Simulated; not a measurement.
Input and command of a plane-wave DFT calculation:

```yaml
crystal:
  lattice:
    - [3.893204, 0.0, 0.0]
    - [0.0, 3.893204, 0.0]
    - [0.0, 0.0, 3.893204]
  atoms:
    - { symbol: Sr, position: [0.5, 0.5, 0.5] }
    - { symbol: Cr, position: [0.0, 0.0, 0.0], spin: 1.94 }
    - { symbol: O, position: [0.4819249133, 0.03384359, 0.04322147] }
    - { symbol: O, position: [0.0, 0.5, 0.0] }
    - { symbol: O, position: [0.0, 0.0, 0.5] }
basis:
  ecutwfc: 500
kpoints:
  mp_grid: { grid: [8, 8, 8] }
hamiltonian:
  xc: r2scan
scf:
  occupations: { method: gaussian, width: 0.1 }
output:
  forces: true
  stress: true
  eigenvalues: true
  populations: true
magnetization:
  spin_polarized: true
```

```bash
dft run input.yaml --threads 1 --pin off --max-ram 2560MiB --backend cpu --events-out ev --progress --plain --runs-dir out
```

Processor: Intel(R) Xeon(R) 6975P-C (Granite Rapids), 1 thread, on a host shared with other jobs.

Q: How long does it run, and how much memory does it take?

A: About 3.4 min on 1 thread of Intel(R) Xeon(R) 6975P-C (Granite Rapids), on a shared host, peak memory 1.1 GiB. It solves 27 bands at 260 k points (the mesh reduced by the symmetry that the task leaves, which can be less than the crystal's) with about 1503 plane waves, in 24 SCF iterations.
